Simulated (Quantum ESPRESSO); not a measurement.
NiTe2 (Melonite):

```
Te Ni
1.0
     3.86100    0.00000    0.00000
    -1.93050    3.34372    0.00000
     0.00000    0.00000    5.29700
Te Ni
2 1
Direct
  0.66667 0.33333 0.75000
  0.33333 0.66667 0.25000
  0.00000 0.00000 0.00000
```

Base run:

```yaml
Program: Quantum ESPRESSO 7.5
Functional: LDA
Potentials_or_basis: GBRV 1.5 LDA
Cutoff: 612 eV
Density_cutoff: 4898 eV
k_mesh: 8 × 8 × 5
Occupations: fermi-dirac, width 0.05 eV
Spin: collinear spin, ferromagnetic start
Starting_moments: "[0.0, 0.0, 1.0] μB"
```

Its results: band gap on the k mesh none (metal or under the smearing width); pressure -4.3 GPa; net moment 0.00 μB per cell; largest force 0.210 eV/Å.

The run is repeated on the same cell with these changes: functional from LDA to PBEsol; potentials or basis from GBRV 1.5 LDA to GBRV 1.5 PBEsol. What comes out?

Band gap on the k mesh none (metal or under the smearing width); pressure -2.3 GPa; net moment 0.00 μB per cell; largest force 0.068 eV/Å.

Caveats: some levels on the path didn't converge.

Not every run made on this cell is shown here.

Wall times with 3 atoms in the input: PBEsol band structure, 3.6 min; LDA band structure, 3.8 min. They ran on 2 MPI ranks of Intel Xeon at 2.5 GHz (Skylake/Cascade Lake). This isn't a like-for-like benchmark. The hosts were shared, so the times are rough.
